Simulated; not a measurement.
Runs of the program on TlBi2. Symmetry: P6/mmm, No. 191, hexagonal system. Conventional cell: a = 5.709 Å, b = 5.709 Å, c = 3.394 Å, α = 90.00°, β = 90.00°, γ = 120.00°. Bi (site symmetry -6m2) has 5 Bi at 3.30 to 3.39 Å and 6 Tl at 3.71 Å as nearest neighbours. Tl (site symmetry 6/mmm) is surrounded by 2 Tl at 3.39 Å and 12 Bi at 3.71 Å. The cell is a database's computed one.

```tsv
task	level	spin	cell	k mesh	cutoff (eV)	points for each segment of the path	gap on the mesh (eV)	pressure (GPa)	relaxed volume (Å³/atom)
relaxation of cell and atoms	revPBE	off	relaxed	6 × 6 × 8	420	-	-	0.0	33.48
band structure	revPBE	off	as given	6 × 6 × 8	420	14	none	(b)	-
relaxation of cell and atoms	RPBE	off	relaxed	6 × 6 × 8	420	-	-	0.0	33.86
band structure	BLYP	off	as given	6 × 6 × 8	420	14	none	4.4	-
band structure	PBEsol	SOC, no magnetisation	as given	5 × 5 × 6	420	14	none	(a)	-
band structure	RPBE	off	as given	6 × 6 × 8	420	14	none	2.3	-
relaxation of cell and atoms	BLYP	off	relaxed	6 × 6 × 8	420	-	-	0.0	35.70
band structure	r2SCAN	off	as given	6 × 6 × 8	500	14	none	0.1	-
```

Alike in all rows: potentials or basis built-in PAW; smearing fermi-dirac 0.05 eV.

Problem. Fill in the values left out.

Solution. (a) -1.2; (b) 1.9.

Caveats: the PAW data sets come from PBE, with cores solved anew for the run's functional, which leaves a small shift of forces and pressure; spin-orbit coupling is left out, which moves the levels of the heavy elements (some runs); the plane-wave basis is chosen anew once the cell has moved, so the energies of steps on either side of that aren't comparable (some runs).

A k mesh can miss the band edges, and rows without SOC leave out spin-orbit coupling on Bi, Tl.

A gap of «none» marks a metal or a gap under the smearing width.

Runs at the PBE level aren't shown here.

Time and hardware: 8 timed runs behind this (inputs of 3 atoms) needed 9.7 s to 2.4 min of wall time each (median 15 s), on 1 to 2 threads of various Intel Xeon processors. Of these: revPBE cell relaxation, 9.7 s on 2 threads; RPBE cell relaxation, 9.8 s on 2 threads; RPBE band structure, 15 s on one thread; BLYP band structure, 15 s on one thread; r2SCAN band structure, 38 s on 2 threads; PBEsol band structure with spin-orbit coupling, 2.4 min on one thread. The times give a sense of scale, and aren't a controlled comparison. The hosts were shared with other jobs. The program was a development build.
